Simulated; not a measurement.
Input of a run:

input.yaml

```yaml
crystal:
  lattice:
    - [4.61507137, 0.0, 0.0]
    - [0.0, 2.9551944, 0.0]
    - [0.0, 0.0, 4.947513]
  atoms:
    - { symbol: Au, position: [0.75, 0.5, 0.67588952] }
    - { symbol: Au, position: [0.25, 0.5, 0.32411048] }
    - { symbol: Ti, position: [0.75, 0.0, 0.17980949] }
    - { symbol: Ti, position: [0.25, 0.0, 0.82019051] }
hamiltonian:
  xc: pbe
  pseudopotentials: { kind: paw }
kpoints:
  mp_grid: { grid: [6, 9, 6] }
scf:
  occupations: { method: gaussian, width: 0.017 }
output:
  forces: true
  stress: true
  eigenvalues: true
```

Potentials or basis: built-in PAW.

Command:

```console
$ dft run input.yaml --threads 2 --pin off --max-ram 5632MiB --backend cpu --events-out ev --progress --plain --runs-dir out
```

(1) Predict the band gap on the k mesh.

(2) Predict the pressure.

(3) Predict the largest force.

Answers

(1) none (metal or under the smearing width).

(2) 0.6 GPa.

(3) 0.286 eV/Å.

The PBE single point behind this (4 atoms in its input) took 2.8 s (wall time) on 2 threads of Intel Xeon Platinum 8488C (Sapphire Rapids), with a peak memory of 0.5 GiB. The host was shared, and the program was a development build.
